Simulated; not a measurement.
# ZrPbO$_{3}$ squeezed and stretched

A database entry relaxed whole under r2SCAN (Amm2):

```xyz
5
Lattice="4.1331 0.0000 0.0000 0.0000 2.9471 3.0119 0.0000 -2.9471 3.0119" Properties=species:S:1:pos:R:3 pbc="T T T"
Zr    2.0666    0.0000    3.0545
Pb    0.0000    0.0000   -0.3127
O     2.0666    1.5662    1.7853
O     2.0666   -1.5662    1.7853
O     0.0000    0.0000    3.3679
```

The cell was scaled uniformly, its shape held, and the atoms relaxed at each volume with plane-wave PAW DFT (r2SCAN, 500 eV, 8×8×8 Γ-centred mesh, fermi-dirac occupations of width 0.020 eV; no spin, no spin-orbit coupling). One row is withheld.

```csv
volume (Å³/atom),energy over the lowest (meV/atom),pressure (GPa)
13.795,25.3,9.77
14.088,10.8,6.15
14.382,2.6,2.90
14.675,0.0,0.00
14.969,?,?
15.262,9.1,-4.79
15.556,19.7,-6.74
```

**Question.** Fit the pressures of the other rows to the third-order Birch-Murnaghan form.

**Answer.** With f = [(V₀/V)^(2/3) − 1]/2 and P = 3B₀f(1 + 2f)^(5/2)[1 + 3(B₀′ − 4)f/2], least squares gives V₀ = 14.68 Å³ an atom, B₀ = 135 GPa and B₀′ = 5.1; the rows miss the fit by 0.03 GPa. The slope of the energies differs from these pressures by less than 0.05 GPa.

**Question.** What does the withheld row hold?

**Answer.** The fit gives -2.52 GPa at 14.969 Å³; the run gave -2.55 GPa and 2.4 meV an atom.

Caveats: the shape of the cell was held, so B₀ is an upper bound where the axes differ in stiffness; 0 K, fixed nuclei; the symmetry was kept, and this need not be the phase that is stable at 0 K; one mesh for all volumes; pressure is positive in compression.

Time and hardware: 8 timed runs behind this (inputs of 5 atoms) took 52 s to 1.9 min of wall time each (median 95 s), on 2 threads of Intel Xeon Platinum 8488C (Sapphire Rapids). Launch command: `dft run input.yaml --threads 2 --pin off --max-ram 5632MiB --backend cpu --events-out ev --progress --plain --runs-dir out`. The hosts were shared with other jobs. The program was a development build.
